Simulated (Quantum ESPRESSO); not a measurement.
# MgZnO2 under changes of volume

One of the cells (12.324 Å³/atom); the others are scaled copies at fixed shape and fractional positions:

```
CELL_PARAMETERS angstrom
3.30570 0.00000 0.00000
-1.65285 2.86282 0.00000
0.00000 0.00000 5.20910
ATOMIC_POSITIONS crystal
Zn 0.66667 0.33333 0.00318
Mg 0.33333 0.66667 0.49674
O 0.66667 0.33333 0.38934
O 0.33333 0.66667 0.88273
```

The cell comes from a database or a generator and needn't be the stable form of this composition.

| Quantity | Value |
| --- | --- |
| Program | Quantum ESPRESSO 7.5 |
| Functional | PBEsol |
| Potentials or basis | GBRV 1.5 PBEsol |
| Cutoff | 762 eV |
| Density cutoff | 6095 eV |
| k mesh | 9 × 9 × 5 |
| Occupations | fermi-dirac, width 0.05 eV |
| Spin | no spin polarisation |

```csv
volume (Å³/atom),energy over the lowest point (meV/atom),pressure (GPa),gap on the mesh (eV)
11.585,2.76,3.2,1.78
11.831,0.00,0.2,1.73
12.078,1.52,-2.5,1.68
12.324,6.90,-4.8,1.64
12.571,15.72,-6.9,1.59
12.817,?,?,?
13.064,42.31,-10.5,1.50
```

**Question.** What does the run at 12.817 Å³/atom give?

**Answer.** Energy over the lowest point 27.63 meV/atom; pressure -8.8 GPa; gap on the mesh 1.55 eV.

Worked out: A Birch-Murnaghan fit of order 3 (a polynomial in V^(-2/3)) to the other rows has its minimum at 11.86 Å³/atom with B0 = V·E''(V) = 132 GPa and B' = 4.3 at fixed shape and positions, which overstates the stiffness. It gives 27.61 meV/atom at 12.817 Å³/atom, against the run's 27.63, and -dE/dV = -8.7 GPa, against -8.8. A straight line through the other rows of the gap, of slope -2.32 eV per unit of ln V (its deformation potential), gives 1.55 eV, against the run's 1.55.

Energies are extrapolated to zero smearing.

Time and hardware: 7 timed runs behind this (PBEsol single point; inputs of 4 atoms) took 34 to 55 s of wall time each (median 41 s), on 2 MPI ranks of AMD EPYC 7R43 (Zen 3). Launch command: `OMP_NUM_THREADS=1 mpirun -n 2 pw.x -nk 2 -in pw.in > pw.out`. The hosts were shared, so the times are rough.
